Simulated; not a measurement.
## How much do the gradients of SeOF2 depend on the method?

Cell: a computed structure from the Materials Project (it need not be an observed phase), taken as it stands.

```cif
data_SeOF2
_symmetry_space_group_name_H-M 'Pca2_1'
_symmetry_Int_Tables_number 29
_cell_length_a 5.5072
_cell_length_b 7.5528
_cell_length_c 6.0824
_cell_angle_alpha 90.000
_cell_angle_beta 90.000
_cell_angle_gamma 90.000
loop_
_atom_site_label
_atom_site_type_symbol
_atom_site_symmetry_multiplicity
_atom_site_Wyckoff_symbol
_atom_site_fract_x
_atom_site_fract_y
_atom_site_fract_z
Se Se 4 a 0.4609 0.8153 0.7548
O O 4 a 0.2598 0.9085 0.3886
F9 F 4 a 0.1240 0.2748 0.9777
F13 F 4 a 0.8361 0.3912 0.6969
```

One atom of each set is listed.

First run. The numbers come from a DFT calculation (PBE, plane waves and PAW, scalar-relativistic, 420 eV cutoff, Γ-centred 5×3×4 k-points, Fermi–Dirac smearing 0.02 eV).

```tsv
site	V_zz (10²¹ V/m²)	η
Se	-41.7	0.25
O	12.14	0.13
F9	20.0	0.04
F13	20.8	0.05
```

Second run. The same atoms and settings, except that the functional is r2SCAN and the cutoff is 500 eV.

**Question.** What does the second run give?

**Answer.** 

| site | V_zz | η | change of V_zz |
| --- | --- | --- | --- |
| Se | -44.9 | 0.26 | -3.14 |
| O | 12.86 | 0.11 | +0.72 |
| F9 | 21.0 | 0.03 | +0.97 |
| F13 | 21.8 | 0.04 | +1.03 |

The largest change of V_zz is on Se, from -41.7 to -44.9. In per cent, |V_zz| changes by +8 on Se, +6 on O, +5 on F (all sites that start above 0.5).

For the first run: The largest force is 0.5 eV/Å, so the atoms aren't at the calculated equilibrium and relaxing them would move these values.
For the second run: The largest force is 0.4 eV/Å, so the atoms aren't at the calculated equilibrium and relaxing them would move these values.

Of two timed runs behind this (inputs of 16 atoms), the shorter took 34 s of wall time and the longer 65 s, on one thread of Intel Xeon Platinum 8488C (Sapphire Rapids). Launch command: `dft run input.yaml --threads 1 --pin off --max-ram 2560MiB --backend cpu --events-out ev --progress --plain --runs-dir out`. The hosts were shared, so the times are rough. The program was a development build.
